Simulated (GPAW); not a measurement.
# TiZn3 in GPAW: convergence with k mesh

The system is TiZn3.

```xyz
4
Lattice="3.8808 0.0000 0.0000 0.0000 3.8808 0.0000 0.0000 0.0000 3.8808" Properties=species:S:1:pos:R:3 pbc="T T T"
Zn    1.9404    0.0000    1.9404
Zn    1.9404    1.9404    0.0000
Zn    0.0000    1.9404    1.9404
Ti    0.0000    0.0000    0.0000
```

The cell comes from a database or a generator and needn't be the stable form of this composition.

```yaml
Program: GPAW 26.7.0
Task: convergence study
Functional: PBEsol
Potentials_or_basis: PAW data sets generated in the run's folder for this functional
Cutoff: 600 eV
Basis: pw
k_mesh: 2 × 2 × 2
Occupations: fermi-dirac, width 0.05 eV
Spin: no spin polarisation
```

These are the settings of the first run; the series varies k mesh, with any setting tied to it.

Hardware: 1 thread of Arm Neoverse V1 (shared host).

**Question.** The values tried are 2 × 2 × 2, 3 × 3 × 3, 4 × 4 × 4, 5 × 5 × 5, 6 × 6 × 6, 8 × 8 × 8, 9 × 9 × 9, loosest first. From which on does the energy stay within 1 meV/atom of the tightest run that finished?

**Answer.** From 8 × 8 × 8 on.

```tsv
k mesh	energy less the tightest run, at zero smearing (meV/atom)	pressure (GPa)	SCF cycles	CPU time (s)	peak memory (GiB)
2 × 2 × 2	-3.76	-2.78	11	15	0.17
3 × 3 × 3	9.09	-2.36	10	15	0.17
4 × 4 × 4	29.91	-1.87	11	27	0.18
5 × 5 × 5	9.27	-2.27	11	27	0.18
6 × 6 × 6	1.79	-2.32	10	42	0.19
8 × 8 × 8	0.70	-2.29	11	73	0.21
9 × 9 × 9	0.00	-2.32	11	73	0.21
```

Against the tightest run, the pressure stays within 0.1 GPa from 5 × 5 × 5 on. Meshes of other sizes hit other points, so gaps and Fermi surfaces needn't settle smoothly. The tightest run that finished is the yardstick and may itself not be fully converged.
